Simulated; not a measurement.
YbSi2 under changes of volume

One of the cells (16.823 Å³/atom); the others are scaled copies at fixed shape and fractional positions:

```
Yb Si
1.0
     3.77100    0.00000    0.00000
    -1.88550    3.26578    0.00000
     0.00000    0.00000    4.09800
Yb Si
1 2
Direct
  0.00000 0.00000 0.00000
  0.66667 0.33333 0.50000
  0.33333 0.66667 0.50000
```

* Program: an electronic-structure code
* Functional: PBE
* Potentials or basis: built-in PAW
* Cutoff: 420 eV (not typed: the program's choice for these potentials)
* k mesh: 8 × 8 × 7
* Occupations: fermi-dirac, width 0.05 eV
* Spin: collinear spin, ferromagnetic start
* Starting moments: [1.0, 0.0, 0.0] μB

```tsv
volume (Å³/atom)	energy over the lowest point (meV/atom)	pressure (GPa)
15.813	193.87	25.1
16.150	145.28	21.4
16.486	104.05	18.0
16.823	?	?
17.159	41.01	12.3
17.496	18.01	9.8
17.832	0.00	7.5
```

**Question.** What does the run at 16.823 Å³/atom give?

**Answer.** Energy over the lowest point 69.50 meV/atom; pressure 15.0 GPa.

Worked out: A Birch-Murnaghan fit of order 3 (a polynomial in V^(-2/3)) to the other rows has no minimum within the range. It gives 69.48 meV/atom at 16.823 Å³/atom, against the run's 69.50, and -dE/dV = 15.0 GPa, against 15.0.

Energies are extrapolated to zero smearing.

Caveats: without U or exact exchange the f levels are misplaced, which can shift volumes; the starting moments weren't kept.

Timing: 7 timed runs behind this (PBE single point; inputs of 3 atoms) took 4.7 to 6.6 s of wall time each (median 5.5 s), on one thread of Intel Xeon at 2.3 GHz. Launch command: `dft run input.yaml --threads 1 --pin off --max-ram 3584MiB --backend cpu --events-out ev --progress --plain --runs-dir out`. The hosts were shared with other jobs. The program was a development build.
